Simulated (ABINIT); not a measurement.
# CdSe (F-43m) in ABINIT: notebook

The runs below take CdSe through band structure, equation of state, with r2SCAN, revPBE, WC.

All numbers are computed with ABINIT 10.8.3 (patched build); they aren't measurements. Logs are shortened: lines on timing, memory, paths and dates and some standing lists are left out, and cuts for length are marked. The log counts tension as positive stress, the text compression.

**1. Starting point**

Symmetry: F-43m, No. 216, cubic system. The conventional cell has a = 6.141 Å, b = 6.141 Å, c = 6.141 Å, α = 90.00°, β = 90.00°, γ = 90.00°. Around Cd (site symmetry -43m) lie 4 Se at 2.66 Å. Se (site symmetry -43m) has 4 Cd at 2.66 Å as nearest neighbours.

Measurements of this composition are mostly on another form, of space group No. 186.

**2. Band structure, r2SCAN**

run.abi reads:

```
# Datasets: ground state, then fixed potential
ndtset 2

# Pseudopotentials
pp_dirpath "./"
pseudos "Cd.hgh, Se.hgh"

# Structure
acell 3*1.0 Angstrom
rprim
     0.0000000000     3.0702711986     3.0702711986
     3.0702711986     0.0000000000     3.0702711986
     3.0702711986     3.0702711986     0.0000000000
ntypat 2
znucl 48 34
natom 2
typat 1 2
xred
     0.0000000000     0.0000000000     0.0000000000
     0.2500000000     0.2500000000     0.2500000000

# Plane-wave basis
ecut 24.0

# Exchange and correlation
ixc -497498
usekden 1

# Bands and occupations
occopt 3
tsmear 0.05 eV

# SCF cycle
nstep 100

# Output
iomode 3
prtwf 0
prteig 0
prtebands 0
enunit 1
prtden1 1
prtkden1 1

# Dataset 1
kptopt1 1
ngkpt1 8 8 8
nshiftk1 1
shiftk1 0.0 0.0 0.0
nband1 8
tolvrs1 1.0e-9

# Dataset 2: bands along G-X-W-K-G-L-U-W-L-K
iscf2 -2
getden2 1
getkden2 1
nband2 12
nbdbuf2 2
tolwfr2 1.0e-12
kptopt2 -9
ndivsm2 8
prteig2 1
kptbounds2
     0.0000000000     0.0000000000     0.0000000000
     0.5000000000     0.0000000000     0.5000000000
     0.5000000000     0.2500000000     0.7500000000
     0.3750000000     0.3750000000     0.7500000000
     0.0000000000     0.0000000000     0.0000000000
     0.5000000000     0.5000000000     0.5000000000
     0.6250000000     0.2500000000     0.6250000000
     0.5000000000     0.2500000000     0.7500000000
     0.5000000000     0.5000000000     0.5000000000
     0.3750000000     0.3750000000     0.7500000000
```

Potentials or basis: HGH LDA.

The run is started by

```bash
abinit run.abi > log 2>&1
```

run.abo:

```text
.Version 10.8.3 of ABINIT
 DATASET    1 : space group F-4 3 m (#216); Bravais cF (face-center cubic)
================================================================================
 Values of the parameters that define the memory need for DATASET  1.
     intxc =       0    ionmov =       0      iscf =       7    lmnmax =       6
     lnmax =       6     mgfft =      40  mpssoang =       3    mqgrid =    3001
     natom =       2  nloc_mem =       1    nspden =       1   nspinor =       1
    nsppol =       1      nsym =      24    n1xccc =       0    ntypat =       2
    occopt =       3   xclevel =       2
       mpw =        2209          nfft =       64000          nkpt =          29
================================================================================
================================================================================

 DATASET    2 : space group F-4 3 m (#216); Bravais cF (face-center cubic)
================================================================================
 Values of the parameters that define the memory need for DATASET  2.
     intxc =       0    ionmov =       0      iscf =      -2    lmnmax =       6
     lnmax =       6     mgfft =      40  mpssoang =       3    mqgrid =    3001
     natom =       2  nloc_mem =       1    nspden =       1   nspinor =       1
    nsppol =       1      nsym =      24    n1xccc =       0    ntypat =       2
    occopt =       3   xclevel =       2
       mpw =        2210          nfft =       64000          nkpt =         139
================================================================================
================================================================================

--------------------------------------------------------------------------------
------------- Echo of variables that govern the present computation ------------
--------------------------------------------------------------------------------
 -outvars: echo values of preprocessed input variables --------
            acell      1.8897261259E+00  1.8897261259E+00  1.8897261259E+00 Bohr
              amu      1.12411000E+02  7.89600000E+01
             ecut      2.40000000E+01 Hartree
           enunit           1
           getden1          0
           getden2          1
          getkden1          0
          getkden2          1
             iscf1          7
             iscf2         -2
                       outvar_i_n : Printing only first  50 k-points.
              ixc     -497498
           jdtset        1    2
                       outvar_i_n : Printing only first  50 k-points.
           kptopt1          1
           kptopt2         -9
         kptrlatt        8    0    0      0    8    0      0    0    8
          kptrlen1     6.56418165E+01
          kptrlen2     3.00000000E+01
            natom           2
            nband1          8
            nband2         12
           nbdbuf1          0
           nbdbuf2          2
           ndtset           2
           ndivsm1          0
           ndivsm2          8
            ngfft          40      40      40
             nkpt1         29
             nkpt2        139
            nstep         100
             nsym          24
           ntypat           2
           occopt           3
        prtebands           0
           prteig1          0
           prteig2          1
          prtkden           1
            prtwf           0
            rprim      0.0000000000E+00  3.0702711986E+00  3.0702711986E+00
                       3.0702711986E+00  0.0000000000E+00  3.0702711986E+00
                       3.0702711986E+00  3.0702711986E+00  0.0000000000E+00
           shiftk1     0.00000000E+00  0.00000000E+00  0.00000000E+00
           shiftk2     5.00000000E-01  5.00000000E-01  5.00000000E-01
          spgroup         216
           tolvrs1     1.00000000E-09
           tolvrs2     0.00000000E+00
           tolwfr1     0.00000000E+00
           tolwfr2     1.00000000E-12
           tsmear      1.83746611E-03 Hartree
            typat      1  2
[... 231 lines left out ...]
 -4.4693E-01  1.7412E-02  1.7412E-02  1.7412E-02  6.7754E-02  2.6893E-01
  2.6893E-01  2.6893E-01  4.1874E-01  4.5217E-01  4.5217E-01  5.1513E-01
 Non-SCF case, kpt    2 (  0.02174  0.00000  0.02174), residuals and eigenvalues=
  4.69E-13  1.18E-13  6.45E-13  3.10E-13  3.03E-13  2.50E-13  1.83E-13  1.83E-13
  1.23E-13  4.24E-13  1.85E-12  2.00E-08
 -4.4682E-01  1.4983E-02  1.7045E-02  1.7045E-02  7.0332E-02  2.6792E-01
  2.6953E-01  2.6953E-01  4.2023E-01  4.4855E-01  4.5241E-01  5.1567E-01
 Non-SCF case, kpt    3 (  0.04348  0.00000  0.04348), residuals and eigenvalues=
  2.45E-13  3.04E-13  3.21E-13  3.72E-13  6.05E-13  2.70E-13  4.80E-13  6.81E-13
  5.73E-13  6.82E-13  1.18E-11  3.28E-05
[... 668 lines left out ...]
  8.14E-13  1.35E-13  1.08E-13  9.32E-14  5.70E-13  5.31E-13  2.04E-13  4.78E-13
  5.23E-13  5.83E-13  1.88E-08  1.18E-06
 -4.1638E-01 -1.1861E-01 -6.5454E-02 -2.6578E-02  1.8515E-01  2.4856E-01
  3.3792E-01  3.6003E-01  3.8114E-01  4.6692E-01  5.6933E-01  6.0438E-01
 Non-SCF case, kpt  138 (  0.38393  0.38393  0.73214), residuals and eigenvalues=
  1.42E-13  5.02E-13  1.78E-13  2.11E-13  2.93E-13  1.86E-13  4.59E-13  2.95E-13
  3.30E-13  2.36E-13  1.99E-09  1.09E-05
 -4.1593E-01 -1.1877E-01 -6.6074E-02 -2.8393E-02  1.8374E-01  2.4405E-01
  3.4776E-01  3.6732E-01  3.7482E-01  4.6965E-01  5.7180E-01  6.2145E-01
 Non-SCF case, kpt  139 (  0.37500  0.37500  0.75000), residuals and eigenvalues=
  6.45E-13  3.43E-13  5.36E-13  7.80E-13  2.56E-13  9.91E-13  1.07E-13  6.37E-13
  3.42E-13  2.71E-13  3.63E-08  9.30E-06
 -4.1566E-01 -1.1921E-01 -6.5327E-02 -2.9942E-02  1.8222E-01  2.3864E-01
  3.5604E-01  3.7234E-01  3.7325E-01  4.7467E-01  5.7001E-01  6.2682E-01

Result for kinetic energy density :

--------------------------------------------------------------------------------
 Total kinetic energy density [Ha/Bohr^3]
)     Maximum=    1.6371E-01  at reduced coord.    0.2250    0.2250    0.3500
)     Minimum=    4.6813E-04  at reduced coord.    0.7500    0.7500    0.7500
   Integrated=    3.6940E+00
--------------------------------------------------------------------------------

--- !ResultsGS
iteration_state: {dtset: 2, }
comment   : Summary of ground state results
lattice_vectors:
- [  0.0000000,   5.8019717,   5.8019717, ]
- [  5.8019717,   0.0000000,   5.8019717, ]
- [  5.8019717,   5.8019717,   0.0000000, ]
lattice_lengths: [   8.20523,    8.20523,    8.20523, ]
lattice_angles: [ 60.000,  60.000,  60.000, ] # degrees, (23, 13, 12)
lattice_volume:   3.9062210E+02
convergence: {deltae:  0.000E+00, res2:  0.000E+00, residm:  9.948E-13, diffor:  0.000E+00, }
etotal    :  -1.06269178E+01
entropy   :   0.00000000E+00
fermie    :   4.41815883E-02
cartesian_stress_tensor: null
pressure_GPa: null
xred      :
- [  0.0000E+00,   0.0000E+00,   0.0000E+00, Cd]
- [  2.5000E-01,   2.5000E-01,   2.5000E-01, Se]
cartesian_forces: null
force_length_stats: {min: null, max: null, mean: null, }
...

 Integrated electronic density in atomic spheres:
 ------------------------------------------------
 Atom  Sphere_radius  Integrated_density
    1        2.00000          0.34512046
    2        2.00000          3.26680528
================================================================================

 ----iterations are completed or convergence reached----

 Mean square residual over all n,k,spin=   41.571E-14; max=  99.482E-14
 reduced coordinates (array xred) for    2 atoms
       0.000000000000      0.000000000000      0.000000000000
       0.250000000000      0.250000000000      0.250000000000

 cartesian coordinates (angstrom) at end:
    1      0.00000000000000     0.00000000000000     0.00000000000000
    2      1.53513559930000     1.53513559930000     1.53513559930000
 length scales=  1.889726125908  1.889726125908  1.889726125908 bohr
              =  1.000000000000  1.000000000000  1.000000000000 angstroms
 Eigenvalues (   eV  ) for nkpt= 139  k points:
 kpt#   1, nband= 12, wtk=  1.00000, kpt=  0.0000  0.0000  0.0000 (reduced coord)
 -12.16161    0.47381    0.47381    0.47381    1.84368    7.31786    7.31786    7.31786
  11.39453   12.30423   12.30423   14.01736
 kpt#   2, nband= 12, wtk=  1.00000, kpt=  0.0217  0.0000  0.0217 (reduced coord)
 -12.15851    0.40770    0.46382    0.46382    1.91383    7.29041    7.33426    7.33426
  11.43498   12.20556   12.31060   14.03220
 kpt#   3, nband= 12, wtk=  1.00000, kpt=  0.0435  0.0000  0.0435 (reduced coord)
 -12.14849    0.24015    0.43477    0.43477    2.09455    7.21145    7.38309    7.38309
  11.54893   11.95799   12.32971   14.07755
 kpt#   4, nband= 12, wtk=  1.00000, kpt=  0.0652  0.0000  0.0652 (reduced coord)
 -12.13175    0.01907    0.38785    0.38785    2.33697    7.08969    7.46316    7.46316
  11.57220   11.79096   12.36152   14.15185
 kpt#   5, nband= 12, wtk=  1.00000, kpt=  0.0870  0.0000  0.0870 (reduced coord)
 -12.10853   -0.22564    0.32478    0.32478    2.61015    6.93602    7.57269    7.57269
  11.23096   12.01680   12.40599   14.25422
 kpt#   6, nband= 12, wtk=  1.00000, kpt=  0.1087  0.0000  0.1087 (reduced coord)
 -12.07926   -0.47949    0.24779    0.24779    2.89758    6.76094    7.70942    7.70942
[... 386 lines left out ...]
 -11.36569   -3.25735   -1.62664   -0.60768    5.06413    6.89854    8.83599    9.33213
  10.81144   12.71028   14.98441   15.64715
 kpt# 136, nband= 12, wtk=  1.00000, kpt=  0.4018  0.4018  0.6964 (reduced coord)
 -11.34658   -3.23592   -1.72369   -0.66781    5.06391    6.85067    8.97651    9.57185
  10.57948   12.68533   15.30612   15.99752
 kpt# 137, nband= 12, wtk=  1.00000, kpt=  0.3929  0.3929  0.7143 (reduced coord)
 -11.33032   -3.22766   -1.78108   -0.72321    5.03806    6.76368    9.19521    9.79688
  10.37142   12.70545   15.49220   16.44605
 kpt# 138, nband= 12, wtk=  1.00000, kpt=  0.3839  0.3839  0.7321 (reduced coord)
 -11.31804   -3.23178   -1.79797   -0.77261    4.99976    6.64104    9.46298    9.99530
  10.19936   12.77995   15.55949   16.91054
 kpt# 139, nband= 12, wtk=  1.00000, kpt=  0.3750  0.3750  0.7500 (reduced coord)
 -11.31059   -3.24384   -1.77764   -0.81475    4.95837    6.49369    9.68825   10.13188
  10.15661   12.91636   15.51088   17.05658

== END DATASET(S) ==============================================================
================================================================================

 -outvars: echo values of variables after computation  --------
            acell      1.8897261259E+00  1.8897261259E+00  1.8897261259E+00 Bohr
           etotal1    -1.0626917795E+01
            fcart1     1.7677126786E-31  1.7677126786E-31  1.7677126786E-31
                      -1.7677126786E-31 -1.7677126786E-31 -1.7677126786E-31
            rprim      0.0000000000E+00  3.0702711986E+00  3.0702711986E+00
                       3.0702711986E+00  0.0000000000E+00  3.0702711986E+00
                       3.0702711986E+00  3.0702711986E+00  0.0000000000E+00
           strten1     3.8965212566E-04  3.8965212566E-04  3.8965212566E-04
                       0.0000000000E+00  0.0000000000E+00  0.0000000000E+00
           xangst      0.0000000000E+00  0.0000000000E+00  0.0000000000E+00
                       1.5351355993E+00  1.5351355993E+00  1.5351355993E+00
             xred      0.0000000000E+00  0.0000000000E+00  0.0000000000E+00
                       2.5000000000E-01  2.5000000000E-01  2.5000000000E-01
 Calculation completed.
```

Run time: 3.4 min. Hardware: 1 thread of Arm Neoverse V2, shared host; peak memory 0.13 GiB.

What came out:

```yaml
Free_energy: -289.1732 eV
Band_gap_on_the_k_mesh: 1.37 eV, direct
Valence_electrons_inside_the_program's_atomic_spheres: Cd 0.35; Se 3.27
```

Levels at the corners of the path, in eV from the valence-band top:
```csv
point,band 1,band 2,band 3,band 4,band 5,band 6,band 7,band 8
Γ,-12.64,0.00,0.00,0.00,1.37,6.84,6.84,6.84
X,-11.77,-3.87,-1.57,-1.57,3.93,4.47,10.28,11.24
W,-11.76,-3.66,-2.07,-1.86,5.87,6.01,7.45,8.53
K,-11.78,-3.72,-2.25,-1.29,4.48,6.02,9.21,9.66
Γ,-12.64,0.00,0.00,0.00,1.37,6.84,6.84,6.84
L,-11.99,-4.03,-0.62,-0.62,3.17,7.32,7.32,8.45
U,-11.78,-3.72,-2.25,-1.29,4.48,6.02,9.21,9.66
W,-11.76,-3.66,-2.07,-1.86,5.87,6.01,7.45,8.53
L,-11.99,-4.03,-0.62,-0.62,3.17,7.32,7.32,8.45
K,-11.78,-3.72,-2.25,-1.29,4.48,6.02,9.21,9.66
```

Caveat: the cutoff is too short for stress, so the log's stress isn't used; the potentials were made for another functional, which shifts forces and pressure; HGH potentials are hard and often keep d shells in the core, so these values are rough.

**3. Equation of state, revPBE**

run.abi reads:

```
ndtset 7
getwfk -1
scalecart1 3*0.9795861087
scalecart2 3*0.9864848297
scalecart3 3*0.9932883884
scalecart4 3*1.0000000000
scalecart5 3*1.0066227096
scalecart6 3*1.0131594038
scalecart7 3*1.0196128224

pp_dirpath "./"
pseudos "Cd.GGA_PBE-JTH.xml, Se.GGA_PBE-JTH.xml"

acell 3*1.0
rprim
     0.0000000000     5.8019716937     5.8019716937
     5.8019716937     0.0000000000     5.8019716937
     5.8019716937     5.8019716937     0.0000000000
ntypat 2
znucl 48 34
natom 2
typat 1 2
xred
     0.0000000000     0.0000000000     0.0000000000
     0.2500000000     0.2500000000     0.2500000000

ecut 17.0
pawecutdg 34.0

kptopt 1
ngkpt 8 8 8
nshiftk 1
shiftk 0.0 0.0 0.0

ixc 14

nband 13
occopt 3
tsmear 0.00183747

nstep 100
tolvrs 1.0e-9

iomode 3
prtwf 1
prtden 0
prteig 0
prtebands 0
```

Potentials or basis: JTH PAW PBE v2.0.

The run is started by

```bash
abinit run.abi > log 2>&1
```

run.abo:

```text
.Version 10.8.3 of ABINIT
 DATASET    1 : space group F-4 3 m (#216); Bravais cF (face-center cubic)
================================================================================
 Values of the parameters that define the memory need for DATASET  1.
     intxc =       0    ionmov =       0      iscf =      17    lmnmax =      18
     lnmax =       6     mgfft =      30  mpssoang =       3    mqgrid =    3001
     natom =       2  nloc_mem =       2    nspden =       1   nspinor =       1
    nsppol =       1      nsym =      24    n1xccc =       1    ntypat =       2
    occopt =       3   xclevel =       2
       mpw =        1249          nfft =       27000          nkpt =          29
 PAW method is used; the additional fine FFT grid is defined by:
   mgfftf=        45    nfftf =     91125
================================================================================
================================================================================
[... 71 lines left out ...]
 DATASET    7 : space group F-4 3 m (#216); Bravais cF (face-center cubic)
[... 1464 lines left out ...]
                       2.9005713115E-30 -8.0507026364E-47 -2.9005713115E-30
            fcart5     1.1525952212E-29  5.7629761058E-30 -1.1525952212E-29
                      -1.1525952212E-29 -5.7629761058E-30  1.1525952212E-29
[... 38 lines left out ...]
                       0.0000000000E+00  0.0000000000E+00  0.0000000000E+00
           xangst1     0.0000000000E+00  0.0000000000E+00  0.0000000000E+00
                       1.5037975070E+00  1.5037975070E+00  1.5037975070E+00
           xangst2     0.0000000000E+00  0.0000000000E+00  0.0000000000E+00
                       1.5143879792E+00  1.5143879792E+00  1.5143879792E+00
           xangst3     0.0000000000E+00  0.0000000000E+00  0.0000000000E+00
                       1.5248323644E+00  1.5248323644E+00  1.5248323644E+00
           xangst4     0.0000000000E+00  0.0000000000E+00  0.0000000000E+00
                       1.5351355983E+00  1.5351355983E+00  1.5351355983E+00
           xangst5     0.0000000000E+00  0.0000000000E+00  0.0000000000E+00
                       1.5453023555E+00  1.5453023555E+00  1.5453023555E+00
           xangst6     0.0000000000E+00  0.0000000000E+00  0.0000000000E+00
                       1.5553370675E+00  1.5553370675E+00  1.5553370675E+00
           xangst7     0.0000000000E+00  0.0000000000E+00  0.0000000000E+00
                       1.5652439401E+00  1.5652439401E+00  1.5652439401E+00
             xred      0.0000000000E+00  0.0000000000E+00  0.0000000000E+00
                       2.5000000000E-01  2.5000000000E-01  2.5000000000E-01
 Calculation completed.
```

Run time: 1.8 min. Hardware: 1 thread of Arm Neoverse V2, shared host; peak memory 0.15 GiB.

Results:

- Equilibrium volume: 30.73 Å³/atom (rough: see the caveat)
- Bulk modulus: 39 GPa (rough)

Energy against volume, from the lowest point:
```tsv
volume (Å³/atom)	energy (meV/atom)
27.206	63.13
27.784	42.21
28.363	26.00
28.942	14.24
29.521	6.24
30.100	1.63
30.679	0.00
```

Caveat: the cutoff is too short for stress, so the log's stress isn't used; pressures at fixed basis lie under the slope of the energies; the minimum lies near or beyond the end of the volumes run; the PAW data sets were made with another functional, which shifts forces and pressure a little.

(Continued in part 2 of 2.)
